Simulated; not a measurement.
The system is LiO.

```
O Li
1.0
     2.67161    0.00000    0.00000
     0.00000    2.67161    0.00000
     0.00000    0.00000    2.13188
O Li
1 1
Cartesian
  1.3358 1.3358 1.0659
  0.0000 0.0000 0.0000
```

The cell comes from a database or a generator and needn't be the stable form of this composition.

Base run:

- Program: an electronic-structure code
- Functional: LDA
- Potentials or basis: all-electron LAPW, scalar-relativistic
- Cutoff: 300 eV
- Density cutoff: 1199 eV
- Basis error allowed: 0.001 eV/atom
- k mesh: 10 × 10 × 12
- Occupations: fermi-dirac, width 0.05 eV
- Spin: no spin polarisation

Its results: pressure -10.9 GPa.

**Question.** The run is repeated on the same cell with these changes: functional from LDA to PBEsol. What comes out?

**Answer.** Pressure -5.7 GPa.

PBEsol binds less tightly than LDA, so the same cell stands under more pressure.

Caveats: an odd number of electrons without spin polarisation forces a metal; a magnetic or distorted state may lie lower.

Not every run made on this cell is shown here.

Wall times with 2 atoms in the input: LDA band structure, 7.5 s on one thread of Arm Neoverse V2; PBEsol band structure, 17 s on one thread of Arm Neoverse N1. Each time covers all that its run computed. The hosts were shared, and the program was a development build.
